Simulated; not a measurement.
Runs of the program on Cu3N. The structure is cubic, space group Pm-3m (No. 221). The conventional cell has a = 3.807 Å, b = 3.807 Å, c = 3.807 Å, α = 90.00°, β = 90.00°, γ = 90.00°. Cu (site symmetry 4/mmm) has 2 N at 1.90 Å as nearest neighbours. Around N (site symmetry m-3m) lie 6 Cu at 1.90 Å.

```tsv
task	level	cell	k mesh	smearing	points for each segment of the path	broadening	atoms under strain	gap on the mesh (eV)	pressure (GPa)	relaxed volume (Å³/atom)
band structure	B3LYP	as given	4 × 4 × 4	fermi-dirac 0.05 eV	4	-	-	1.55	6.2	-
band structure	revPBE	as given	7 × 7 × 7	fermi-dirac 0.05 eV	14	-	-	-	4.6	-
optical spectrum	PBEsol+D4	as given	7 × 7 × 7	gaussian 0.1 eV	-	0.05 eV	-	(c)	-	-
elastic constants	PBEsol	as given	5 × 5 × 5	fixed	-	-	clamped	1.37	(a)	-
relaxation of cell and atoms	PBEsol	relaxed	7 × 7 × 7	fermi-dirac 0.05 eV	-	-	-	(b)	0.0	13.34
relaxation of cell and atoms	RPBE+D3(BJ)	relaxed	7 × 7 × 7	fermi-dirac 0.05 eV	-	-	-	0.81	0.0	12.44
relaxation of cell and atoms	RPBE	relaxed	7 × 7 × 7	fermi-dirac 0.05 eV	-	-	-	1.06	0.0	14.49
band structure	LDA	as given	7 × 7 × 7	fermi-dirac 0.05 eV	14	-	-	-	-8.8	-
```

Alike in all rows: potentials or basis built-in PAW; no spin polarisation; cutoff (eV) 420.

Fill in the values left out.

(a) -4.3; (b) 0.89; (c) 0.94.

Caveats: the PAW data sets come from PBE, with cores solved anew for the run's functional, which leaves a small shift of forces and pressure; odd divisions of the mesh miss points on the zone boundary, where band edges often lie, so the gap on the mesh can be too wide (some runs); the plane-wave basis is chosen anew once the cell has moved, so the energies of steps on either side of that aren't comparable (some runs); the thresholds are loose for stress (some runs); spectra need much finer meshes, so this one isn't converged (some runs); independent-particle spectra lack excitons (some runs); the cell is more than 3 GPa from zero pressure, which shifts response properties (some runs).

A k mesh can miss the band edges.

Runs at the PBE level aren't shown here.

Time and hardware: 8 timed runs behind this (inputs of 4 atoms) needed 7.2 s to 6.4 min of wall time each (median 16 s), on 2 threads of Intel Xeon at 2.5 GHz (Skylake/Cascade Lake). Of these: revPBE band structure, 7.2 s; LDA band structure, 8.3 s; PBEsol elastic-constant run, 14 s; RPBE cell relaxation, 17 s; PBEsol cell relaxation, 18 s; B3LYP band structure, 6.4 min. Launch command: `dft run input.yaml --threads 2 --pin off --max-ram 5632MiB --backend cpu --events-out ev --progress --plain --runs-dir out`. Each time covers all that its run computed. The hosts were shared, and the program was a development build.
